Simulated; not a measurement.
Runs of the program on TaRu. Symmetry: Pm-3m, No. 221, cubic system. The conventional cell has a = 3.187 Å, b = 3.187 Å, c = 3.187 Å, α = 90.00°, β = 90.00°, γ = 90.00°. Ta (site symmetry m-3m) has 8 Ru at 2.76 Å as nearest neighbours. Ru (site symmetry m-3m) is surrounded by 8 Ta at 2.76 Å.

| task | potentials or basis | spin | cell | k mesh | cutoff (eV) | basis error allowed | pressure (GPa) |
| --- | --- | --- | --- | --- | --- | --- | --- |
| band structure | all-electron LAPW, scalar-relativistic | off | as given | 6 × 6 × 6 | 271 | 0.001 eV/atom | -10.9 |
| band structure | all-electron LAPW, inner shells corrected to Dirac's equation | off | as given | 8 × 8 × 8 | 271 | 0.001 eV/atom | (a) |
| single point | all-electron LAPW, scalar-relativistic | off | strain_z = 0 | 8 × 8 × 8 | 271 | 0.001 eV/atom | -10.6 |
| band structure | all-electron PAW datasets made for the crystal | off | as given | 8 × 8 × 8 | 260 | - | -10.6 |
| band structure | all-electron LAPW, scalar-relativistic | off | as given | 8 × 8 × 8 | 271 | 0.001 eV/atom | -10.6 |
| band structure | all-electron LAPW, relativistic spinors | SOC, no magnetisation | as given | 6 × 6 × 6 | 271 | 0.001 eV/atom | -10.9 |
| band structure | all-electron LAPW, non-relativistic | off | as given | 8 × 8 × 8 | 269 | 0.001 eV/atom | -0.9 |

Alike in all rows: level PBEsol; smearing fermi-dirac 0.05 eV.

Problem. Estimate the missing entries.

Solution. (a) -10.5.

Caveats: the k mesh is thin for a metal, which can move the energy by tens of meV per atom (some runs); relativity is left out, which matters for the heavier elements (some runs).

The runs don't all hold the same shells in valence.

Wall-clock times with 2 atoms in the input: PBEsol single point, 31 s; PBEsol band structure (5 runs), 32 to 62 s each; PBEsol band structure with spin-orbit coupling, 3.6 min. They ran on one thread of Intel Xeon at 2.5 GHz (Skylake/Cascade Lake). Launch command: `dft run input.yaml --threads 1 --pin off --max-ram 3072MiB --backend cpu --events-out ev --progress --plain --runs-dir out`. The times give a sense of scale, and aren't a controlled comparison. The hosts were shared, and the program was a development build.
